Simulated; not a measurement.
Crystal: SnS.

```
Sn S
1.0
     0.00000    2.90000    2.90000
     2.90000    0.00000    2.90000
     2.90000    2.90000    0.00000
Sn S
1 1
Direct
  0.50000 0.50000 0.50000
  0.00000 0.00000 0.00000
```

Measurements of this composition are mostly on another form, of space group No. 62.

| Item | Value |
| --- | --- |
| Program | unnamed code |
| Task | single point |
| Functional | PBE |
| Potentials or basis | all-electron LAPW, scalar-relativistic |
| Cutoff | 181 eV (chosen from the basis error) |
| Basis error allowed | 0.001 eV/atom |
| k mesh | 8 × 8 × 8 |
| Occupations | fermi-dirac, width 0.05 eV |
| Spin | no spin polarisation |

On this cell: pressure 1.3 GPa; largest force zero by symmetry; band gap on the k mesh 0.63 eV, direct.

The same run follows on a disturbed copy (atoms moved at random, drawn with an rms of 0.05 Å):

```xyz
2
Lattice="0.0000 2.9000 2.9000 2.9000 0.0000 2.9000 2.9000 2.9000 0.0000" Properties=species:S:1:pos:R:3 pbc="T T T"
Sn    2.9075    2.9199    2.9292
S     0.0324   -0.0128    0.0236
```

**Question.** What changes?

**Answer.** The energy moves by +0.0 meV/atom; pressure 1.3 GPa; largest force 0.003 eV/Å; band gap on the k mesh 0.63 eV, direct.

Forces on the atoms (eV/Å):
```
Sn   0.002 -0.003  0.000
S   -0.002  0.003  0.000
```

Caveats: spin-orbit coupling is left out, which moves the levels of the heavy elements.

A k mesh can miss the band edges.

Timing: of two timed runs behind this (PBE single point; inputs of 2 atoms), the shorter took 3.9 s of wall time and the longer 63 s, on one thread of AMD EPYC 7R13 (Zen 3). Launch command: `dft run input.yaml --threads 1 --pin off --max-ram 3072MiB --backend cpu --events-out ev --progress --plain --runs-dir out`. The hosts were shared, so the times are rough. The program was a development build.
